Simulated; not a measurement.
# SnS: the cost of one run

Computed with an electronic-structure code (DFT LDA, scalar-relativistic, plane waves, PAW, unless a step's input says otherwise).

### 1 The structure to begin with

Symmetry: Pnma, No. 62, orthorhombic system. Conventional cell: a = 10.976 Å, b = 3.954 Å, c = 4.184 Å, α = 90.00°, β = 90.00°, γ = 90.00°. Sn (site symmetry m) has 3 S at 2.61 to 2.65 Å as nearest neighbours. S (site symmetry m) has 3 Sn at 2.61 to 2.65 Å as nearest neighbours.

As a file:

```
Sn S
1.0
    10.97638    0.00000    0.00000
     0.00000    3.95383    0.00000
     0.00000    0.00000    4.18351
Sn S
4 4
Direct
  0.11785 0.25000 0.10905
  0.38215 0.75000 0.60905
  0.61785 0.25000 0.39095
  0.88215 0.75000 0.89095
  0.85396 0.25000 0.47388
  0.64604 0.75000 0.97388
  0.35396 0.25000 0.02612
  0.14604 0.75000 0.52612
```

It is the result of an earlier relaxation at this level (volume 22.69 Å³/atom; gap on the mesh: 0.65 eV).

Bulk energy on matching settings, from an earlier run: -3375.0150 eV/atom.

### 2 Cutting the (001) slab

Miller indices refer to the conventional cell of the relaxed bulk, Pnma (No. 62): a = 10.976 Å, b = 3.954 Å, c = 4.184 Å, α = 90.00°, β = 90.00°, γ = 90.00°.

Cut from the relaxed bulk: a (001) slab, 9.3 Å thick as cut, with 15 Å of vacuum; its outer planes are Sn (top) and Sn (bottom).

The slab as cut. Layers, bottom to top:

| plane | atoms per cell | height over the lowest (Å) |
| --- | --- | --- |
| 1 | Sn2S2 | 0.00 |
| 2 | Sn2S2 | 2.09 |
| 3 | Sn2S2 | 4.18 |
| 4 | Sn2S2 | 6.28 |
| 5 | Sn2S2 | 8.37 |

### 3 Single point on the unrelaxed (001) slab

A dipole layer in the vacuum cancels the field that periodic copies would set up if the slab's two faces differ.

File input.yaml:

```yaml
crystal:
  lattice:
    - [3.9538335277, 0.0, 0.0]
    - [0.0, 10.9763776513, 0.0]
    - [0.0, 0.0, 24.2794596779]
  atoms:
    - { symbol: Sn, position: [0.25, 0.8821520589, 0.3089030851] }
    - { symbol: S, position: [0.25, 0.6460421045, 0.3231924493] }
    - { symbol: S, position: [0.75, 0.3539578955, 0.3321944652] }
    - { symbol: Sn, position: [0.75, 0.1178479411, 0.3464838293] }
    - { symbol: Sn, position: [0.75, 0.6178479411, 0.3950563565] }
    - { symbol: S, position: [0.75, 0.8539578955, 0.4093457207] }
    - { symbol: S, position: [0.25, 0.1460421045, 0.4183477366] }
    - { symbol: Sn, position: [0.25, 0.3821520589, 0.4326371007] }
    - { symbol: Sn, position: [0.25, 0.8821520589, 0.4812096279] }
    - { symbol: S, position: [0.25, 0.6460421045, 0.4954989921] }
    - { symbol: S, position: [0.75, 0.3539578955, 0.5045010079] }
    - { symbol: Sn, position: [0.75, 0.1178479411, 0.5187903721] }
    - { symbol: Sn, position: [0.75, 0.6178479411, 0.5673628993] }
    - { symbol: S, position: [0.75, 0.8539578955, 0.5816522634] }
    - { symbol: S, position: [0.25, 0.1460421045, 0.5906542793] }
    - { symbol: Sn, position: [0.25, 0.3821520589, 0.6049436435] }
    - { symbol: Sn, position: [0.25, 0.8821520589, 0.6535161707] }
    - { symbol: S, position: [0.25, 0.6460421045, 0.6678055348] }
    - { symbol: S, position: [0.75, 0.3539578955, 0.6768075507] }
    - { symbol: Sn, position: [0.75, 0.1178479411, 0.6910969149] }
basis:
  ecutwfc: 420
kpoints:
  mp_grid: { grid: [7, 3, 1] }
hamiltonian:
  xc: lda
scf:
  occupations: { method: gaussian, width: 0.05 }
output:
  forces: true
  stress: true
  eigenvalues: true
  write_density: true
  write_potential: true
  elf: true
  volumetric_format: npy
efield:
  axis: 3
  dipole_correction: true
```

Run with:

```
$ dft run input.yaml --threads 2 --pin off --max-ram 5120MiB --backend cpu --events-out ev --progress --plain --runs-dir out
```

**Question.** How long does this run take on 2 threads of Intel Xeon at 2.70GHz, shared host, and how much memory does it need?

About 93 s, with a peak of 1.9 GiB.
